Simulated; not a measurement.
SnSe under changes of volume

One of the cells (50.458 Å³/atom); the others are scaled copies at fixed shape and fractional positions:

```xyz
4
Lattice="4.2853 0.0000 0.0000 0.0000 4.2853 0.0000 0.0000 0.0000 10.9907" Properties=species:S:1:pos:R:3 pbc="T T T"
Sn    0.0000    2.1427    6.8996
Sn    2.1427    0.0000    4.0911
Se    0.0000    2.1427    4.2200
Se    2.1427    0.0000    6.7707
```

| Item | Value |
| --- | --- |
| Program | unnamed code |
| Functional | r2SCAN |
| Potentials or basis | all-electron LAPW, scalar-relativistic |
| Cutoff | 239 eV (chosen from the basis error) |
| Basis error allowed | 0.002 eV/atom |
| k mesh | 6 × 6 × 3 |
| Occupations | fermi-dirac, width 0.05 eV |
| Spin | no spin polarisation |

```tsv
volume (Å³/atom)	energy over the lowest point (meV/atom)	gap on the mesh (eV)	largest force (eV/Å)
47.431	17.59	1.64	0.481
48.440	7.57	1.70	0.309
49.449	1.84	1.76	0.150
50.458	0.00	1.78	0.015
51.468	1.65	1.80	0.135
52.477	?	?	?
53.486	14.03	1.83	0.382
```

Question: What does the run at 52.477 Å³/atom give?

Answer: Energy over the lowest point 6.43 meV/atom; gap on the mesh 1.82 eV; largest force 0.263 eV/Å.

Worked out: A Birch-Murnaghan fit of order 3 (a polynomial in V^(-2/3)) to the other rows has its minimum at 50.47 Å³/atom with B0 = V·E''(V) = 28 GPa and B' = 4.3 at fixed shape and positions, which overstates the stiffness. It gives 6.43 meV/atom at 52.477 Å³/atom, against the run's 6.43. A parabola through the other rows of the gap, of slope 0.493 eV per unit of ln V there, gives 1.82 eV, against the run's 1.82.

Energies are extrapolated to zero smearing.

Caveats: spin-orbit coupling is left out, which moves the levels of the heavy elements.

A mesh can miss the band edges.

Timing: 7 timed runs behind this (r2SCAN single point; inputs of 4 atoms) needed 24 to 26 s of wall time each (median 25 s), on 2 threads of Arm Neoverse V2. Launch command: `dft run input.yaml --threads 2 --pin off --max-ram 8192MiB --backend cpu --events-out ev --progress --plain --runs-dir out`. The hosts were shared, and the program was a development build.
